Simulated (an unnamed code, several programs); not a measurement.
ZnS (R3m) from a database structure, relaxed with r2SCAN in the unnamed code (plane waves, PAW): the symmetry is R3m (No. 160, trigonal); conventional cell a = 3.808 Å, c = 37.398 Å, 19.57 Å³ an atom. Around Zn lie 4 S at 2.33 Å; around Zn lie 4 S at 2.33–2.34 Å; around S lie 4 Zn at 2.33–2.34 Å; around S lie 4 Zn at 2.33 Å. The cell was then scaled with its shape and fractional coordinates held, which makes it stiffer than a relaxed compression. No spin polarisation and no zero-point or thermal motion.

| V (Å³/atom) | E (meV/atom) |
| --- | --- |
| 18.391 | 19.66 |
| 19.565 | 0.00 |
| 20.152 | 3.93 |
| 20.739 | 15.23 |

Task: Pass a cubic E = c₀ + c₁u + c₂u² + c₃u³, with u = V − 19.712 Å³, through these points.

Result: c₀ = 0.22, c₁ = +3.298, c₂ = 12.166, c₃ = -1.1145 (meV and Å³).

Task: Where is the minimum, and what bulk modulus follows?

Result: dE/du = 0 at u = -0.133, so V₀ = 19.58 Å³. B = V₀ d²E/dV² = 19.58 × (2c₂ + 6c₃u) = 19.58 × 25.221 = 494 meV/Å³, and 1 meV/Å³ is 0.16022 GPa: 79 GPa. A third-order Birch-Murnaghan fit to all five points gives 19.58 Å³ and 78 GPa.

Task: Predict the energy and the pressure at the withheld volume, 18.978 Å³.

Result: With u = -0.734: E ≈ 4.79 meV and P = −dE/dV ≈ +2.62 GPa. The run gives 4.74 meV and, from its stress, +2.61 GPa.

Cost: 5 of the runs behind this (r2SCAN single point; inputs of 8 atoms) took 23 to 27 s of wall time each (median 24 s), on 2 threads of Arm Neoverse V1. Launch command: `dft run input.yaml --threads 2 --pin off --max-ram 3686MiB --backend cpu --events-out ev --progress --plain --runs-dir out`. The hosts were shared with other jobs. The unnamed code was a development build.
